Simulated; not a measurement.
Input and command of a calculation (plane waves; scalar-relativistic PAW potentials unless the input names others):

```yaml
crystal:
  lattice:
    - [3.5862882071, 3.5862882071, 0.0]
    - [-3.5862882071, 3.5862882071, 0.0]
    - [0.0, 0.0, 7.0342892677]
  atoms:
    - { symbol: Ba, position: [0.0, 0.0, 0.0] }
    - { symbol: Ba, position: [0.5, 0.5, 0.5] }
    - { symbol: Te, position: [0.5, 0.5, 0.0] }
    - { symbol: Te, position: [0.0, 0.0, 0.5] }
basis:
  ecutwfc: 420
kpoints:
  mp_grid: { grid: [6, 6, 4] }
hamiltonian:
  xc: pbe
scf:
  occupations: { method: gaussian, width: 0.02 }
  convergence: { dr2_threshold: 1.0e-14 }
  max_iter: 60
output:
  forces: true
  eigenvalues: true
  stress: true
```

```bash
dft run input.yaml --threads 1 --pin off --max-ram 1331MiB --backend cpu --events-out ev --progress --plain --runs-dir out
```

Abridged log:
```
Basis set: ecut = 420 eV, 3539 PW (Γ), exchange–correlation on 72×72×96 points (8 copies of the dense FFT grid, shifted against one another)
Bands: 32, of which v1, the nominal top of the filled ones, is band 26 counted from 1 (25 counted from 0)
Symmetry: 32 space group operations
k-points: 30 of 144
SCF iter   1: F=—  HF=-25866.258749 eV  |F-HF|=—  |Δ(HF+E_count)|=         —  Δρ=6.11e-4  dr2=1.64e-3  ethr=1.77e-3  ⟨swp⟩=10.4  Hψ=4924  notcnv=0
SCF iter   2: F=—  HF=-25866.257589 eV  |F-HF|=—  |Δ(HF+E_count)|=   1.16e-3  Δρ=3.70e-4  dr2=6.86e-4  ethr=3.15e-6  ⟨swp⟩=2.8  Hψ=2205  notcnv=0  defer=44
SCF iter   3: F=—  HF=-25866.257744 eV  |F-HF|=—  |Δ(HF+E_count)|=   1.55e-4  Δρ=3.18e-4  dr2=4.71e-4  ethr=1.32e-6  ⟨swp⟩=2.2  Hψ=1827  notcnv=0  defer=17
automatic band count: iteration 3 solves 31 bands in place of 32: the levels show a gap, and the empty bands left out lie too high to hold charge; the band table lists the bands solved (type scf.n_extra_bands for more)
SCF iter   4: F=—  HF=-25866.257586 eV  |F-HF|=—  |Δ(HF+E_count)|=   1.58e-4  Δρ=1.59e-4  dr2=1.09e-4  ethr=9.06e-7  ⟨swp⟩=2.0  Hψ=1127  notcnv=0  defer=17
SCF iter   5: F=—  HF=-25866.257543 eV  |F-HF|=—  |Δ(HF+E_count)|=   4.27e-5  Δρ=2.50e-5  dr2=2.23e-6  ethr=2.10e-7  ⟨swp⟩=3.0  Hψ=1639  notcnv=0  defer=17
SCF iter   6: F=—  HF=-25866.257492 eV  |F-HF|=—  |Δ(HF+E_count)|=   5.09e-5  Δρ=3.69e-6  dr2=4.75e-8  ethr=4.30e-9  ⟨swp⟩=2.0  Hψ=1686  notcnv=0  defer=17
SCF iter   7: F=—  HF=-25866.257492 eV  |F-HF|=—  |Δ(HF+E_count)|=   1.16e-9  Δρ=5.12e-7  dr2=7.26e-10  ethr=9.14e-11  ⟨swp⟩=2.5  Hψ=1708  notcnv=0  defer=17
SCF iter   8: F=—  HF=-25866.257492 eV  |F-HF|=—  |Δ(HF+E_count)|=  7.06e-10  Δρ=2.49e-7  dr2=2.64e-10  ethr=1.40e-12  ⟨swp⟩=2.1  Hψ=1531  notcnv=0  defer=17
SCF iter   9: F=—  HF=-25866.257492 eV  |F-HF|=—  |Δ(HF+E_count)|=  4.73e-11  Δρ=1.43e-8  dr2=3.86e-13  ethr=5.08e-13 (applied; sched 1.00e-12)  ⟨swp⟩=2.4  Hψ=1705  notcnv=0  defer=24
SCF iter  10: F=—  HF=-25866.257492 eV  |F-HF|=—  |Δ(HF+E_count)|=  7.28e-12  Δρ=2.95e-9  dr2=1.23e-14  ethr=7.42e-16 (applied; sched 1.00e-12)  ⟨swp⟩=2.4  Hψ=1721  notcnv=0  defer=24
SCF iter  11: F=-25866.257492 eV  HF=-25866.257492 eV  |F-HF|=7.28e-12  |Δ(HF+E_count)|=  3.64e-12  Δρ=3.39e-10  dr2=2.40e-16  ethr=1.00e-12  ⟨swp⟩=8.4  Hψ=3388  notcnv=0
SCF 1 converged in 11 iterations: F = -25866.257492 eV  dr2 = 2.40e-16
SCF converged after 11 iterations
Free energy (F): -25866.257492 eV
Harris-Foulkes:  -25866.257492 eV  (|F-HF|=7.28e-12)
Internal energy: -25866.257492 eV  (E = F + TS)
E sigma→0 (E₀):  -25866.257492 eV
Fermi energy:    6.716204 eV
--- Forces (eV/Å), atoms counted from 1 ---
  atom   1  Ba     0.00000000     0.00000000     0.00000000
  atom   2  Ba     0.00000000     0.00000000     0.00000000
  atom   3  Te     0.00000000     0.00000000     0.00000000
  atom   4  Te     0.00000000     0.00000000     0.00000000
--- Stress (GPa, compression-positive) ---
       -1.011528       0.000000       0.000000
        0.000000      -1.011528       0.000000
        0.000000       0.000000       0.001741
  P = ⅓ Tr σ = -0.6738 GPa (-6.738 kbar)
```

One setting here is needlessly strict: a threshold far tighter than needed (scf.convergence.dr2_threshold: not typed → 1e-14). It leaves the result as it was and can only cost iterations: the run converged in 11 SCF iterations with an energy at zero smearing within 0.01 meV/atom of the reference's, pressure -0.67 GPa, largest force 0.000 eV/Å, gap on the mesh 1.68 eV. A reference run on usual settings, whose relaxation ended at this geometry, converged, and the end of its own relaxation has pressure -0.67 GPa, largest force 0.000 eV/Å, gap on the mesh 1.68 eV (its cell was held, or driven to that pressure on purpose).

Cost: of two timed runs behind this (inputs of 4 atoms), the shorter took 28 s of wall time and the longer 92 s, on one thread (processor not recorded). For example: PBE cell relaxation, 92 s. The program was a development build.
